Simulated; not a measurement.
## HfPRu: computed properties

All numbers below come from DFT PBE, scalar-relativistic, plane waves, PAW.

Settings: cutoff 420 eV, Γ-centred mesh 6×6×10 on the computed 9-atom cell, Gaussian smearing of 0.10 eV; no spin polarisation.

The structure is relaxed at this level of theory with its symmetry kept. Whether it is the stable form of this composition wasn't checked.

Symmetry: P-62m, No. 189, hexagonal system. The conventional cell has a = 6.436 Å, b = 6.436 Å, c = 3.789 Å, α = 90.00°, β = 90.00°, γ = 120.00°. Hf (site symmetry m2m) has 5 P at 2.68 to 2.71 Å and 6 Ru at 2.89 to 3.00 Å as nearest neighbours. P (site symmetry -6) is surrounded by 3 Ru at 2.48 Å and 6 Hf at 2.71 Å. Around P (site symmetry -62m) lie 6 Ru at 2.47 Å and 3 Hf at 2.68 Å. Ru (site symmetry m2m) has 4 P at 2.47 to 2.48 Å and 2 Ru at 2.74 Å as nearest neighbours.

```json
{
  "Volume per atom": "15.11 Å³",
  "Formation energy from the elements' standard states (uncorrected)": "-1.063 eV/atom",
  "Kohn–Sham band gap": "none (metal)",
  "Density of states at the Fermi level": "6.56 states/eV per cell",
  "Löwdin character within 0.5 eV of the Fermi level": "Ru 4d 46 %, Hf 5d 37 %, P 3p 9 %, unprojected 4 %",
  "Bader charges (e)": "Hf (3 in the cell) 1.61, P (2 in the cell) -1.31, P (1 in the cell) -0.73, Ru (3 in the cell) -0.49"
}
```

Spin-orbit coupling is left out, which matters for the bands of heavy elements.

Cost: 1 run of about 7 core-minutes, on Arm Neoverse V1 (shared hosts).